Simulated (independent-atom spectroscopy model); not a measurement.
Simulated survey. Each area is atoms × Dirac-Hartree-Slater cross section × dipole angular factor (unpolarised light) × TPP-2M mean free path, with flat transmission and tabulated elemental binding energies, so there are no chemical shifts. The TPP-2M gap parameter is set to 0, which shortens the paths if the solid is an insulator. At this photon energy non-dipole terms are ignored and TPP-2M is extrapolated. Listed are full shells bound by more than 14 eV, with kinetic energy above 150 eV and area above 1 % of the strongest (a doublet is listed only if both partners pass the cuts on binding and kinetic energy, and then whole if its stronger partner passes 1 %); Auger lines and the 2s levels of N, O and F are left out, and shallow levels are bands in real solids. Conditions: photon energy 5414.7 eV, 90° between source and analyser; density 9.774 g/cm³.

Question: Every element of the compound shows at least one peak. Which elements are present, and in what ratio?

```
binding energy (eV)  relative intensity
               16.9                 1.4
               17.7                 1.0
               24.1                 3.4
               30.3                 2.0
               52.0                 2.3
               57.2                 2.4
               73.5                 9.5
               74.2                 1.3
               83.9                 1.9
               87.6                 1.6
              107.2                 1.3
              120.8                 3.1
              122.9                 4.7
              124.9                 1.7
              180.1                 4.3
              182.4                18.5
              191.2                13.9
              335.1                11.8
              339.7                26.6
              353.2                 8.9
              388.7                14.5
              443.9                11.1
              451.4                 8.0
              480.5                13.1
              546.3                12.9
              642.7                 6.7
              665.3                32.6
              703.2                17.8
              762.1                 5.5
              827.2                20.8
             1217.0                20.7
             1248.1                11.1
             1414.6                22.6
             1528.0                83.7
             1576.0                61.6
             1950.0                88.6
             2173.0                44.1
             2206.0                45.0
             2291.0                32.8
             2398.0                33.2
             2743.0                32.8
             3148.0                14.0
             3425.0                 9.3
             3730.0               100.0
             3938.0                49.9
             4238.0                32.7
```

In this model the signal per atom, relative to the largest, is 0.741 for the peak at 3730.0, 0.657 for the peak at 1950.0, 1.00 for the peak at 2206.0, 0.251 for the peak at 1414.6.

Answer: Yb₃In₃Ge₂Au. Assignments: 16.9 In 4d5/2, 17.7 In 4d3/2, 24.1 Yb 5p3/2, 30.3 Yb 5p1/2, 52.0 Yb 5s, 57.2 Au 5p3/2, 73.5 In 4p, 74.2 Au 5p1/2, 83.9 Au 4f7/2, 87.6 Au 4f5/2, 107.2 Au 5s, 120.8 Ge 3p3/2, 122.9 In 4s, 124.9 Ge 3p1/2, 180.1 Ge 3s, 182.4 Yb 4d5/2, 191.2 Yb 4d3/2, 335.1 Au 4d5/2, 339.7 Yb 4p3/2, 353.2 Au 4d3/2, 388.7 Yb 4p1/2, 443.9 In 3d5/2, 451.4 In 3d3/2, 480.5 Yb 4s, 546.3 Au 4p3/2, 642.7 Au 4p1/2, 665.3 In 3p3/2, 703.2 In 3p1/2, 762.1 Au 4s, 827.2 In 3s, 1217.0 Ge 2p3/2, 1248.1 Ge 2p1/2, 1414.6 Ge 2s, 1528.0 Yb 3d5/2, 1576.0 Yb 3d3/2, 1950.0 Yb 3p3/2, 2173.0 Yb 3p1/2, 2206.0 Au 3d5/2, 2291.0 Au 3d3/2, 2398.0 Yb 3s, 2743.0 Au 3p3/2, 3148.0 Au 3p1/2, 3425.0 Au 3s, 3730.0 In 2p3/2, 3938.0 In 2p1/2, 4238.0 In 2s. Intensity over signal per atom gives In 100.0/0.741 ≈ 130, Yb 88.6/0.657 ≈ 130, Au 45.0/1.00 ≈ 45, Ge 22.6/0.251 ≈ 90, in the ratio 3 : 3 : 1 : 2.
